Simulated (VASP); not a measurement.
## Si: single point with PBE+D3(BJ)

Crystal: Si.

```
CELL_PARAMETERS angstrom
0.00000 1.85301 1.80549
1.85301 0.00000 1.80549
1.85301 1.85301 0.00000
ATOMIC_POSITIONS crystal
Si 0.00000 0.00000 0.00000
```

This cell differs from its parent crystal: strain -0.025 along x and y, -0.050 along z.

| Item | Value |
| --- | --- |
| Program | VASP 6.6.1 |
| Task | single point |
| Functional | PBE |
| Dispersion | D3(BJ) |
| Potentials or basis | VASP PAW PBE potentials, release 64 (Si) |
| Cutoff | 520 eV |
| k mesh | 28 × 28 × 28 |
| Occupations | gaussian, width 0.15 eV |
| Spin | no spin polarisation |

* Pressure: 11.1 GPa
* Band gap on the k mesh: zero (bands 2 and 3 overlap by 15.97 eV)
* Dispersion energy per atom: -0.503 eV

Stress tensor (GPa, compression positive):
```
10.87  0.00  0.00
 0.00 10.87  0.00
 0.00  0.00 11.55
```

Levels at points of the mesh, in eV from the Fermi level:
| k point | band 1 | band 2 | band 3 | band 4 | band 5 | band 6 |
| --- | --- | --- | --- | --- | --- | --- |
| (0.00, 0.00, 0.00) | -16.03 | 12.37 | 12.37 | 12.73 | 13.03 | 13.11 |
| (0.50, 0.00, 0.00) | -8.16 | -8.06 | 9.65 | 10.34 | 10.91 | 11.56 |
| (0.50, 0.50, 0.00) | -5.92 | -4.26 | 3.24 | 3.24 | 3.82 | 7.43 |
| (0.50, 0.00, 0.50) | -6.35 | -4.94 | 3.69 | 3.94 | 4.16 | 8.04 |

Run time: 42 s on 1 thread of Intel(R) Xeon(R) 6975P-C (Granite Rapids), on a shared host, peak memory 0.24 GiB.

Caveat: the cell differs from its parent crystal (strain -0.025 along x and y, -0.050 along z); the cell stands under pressure.
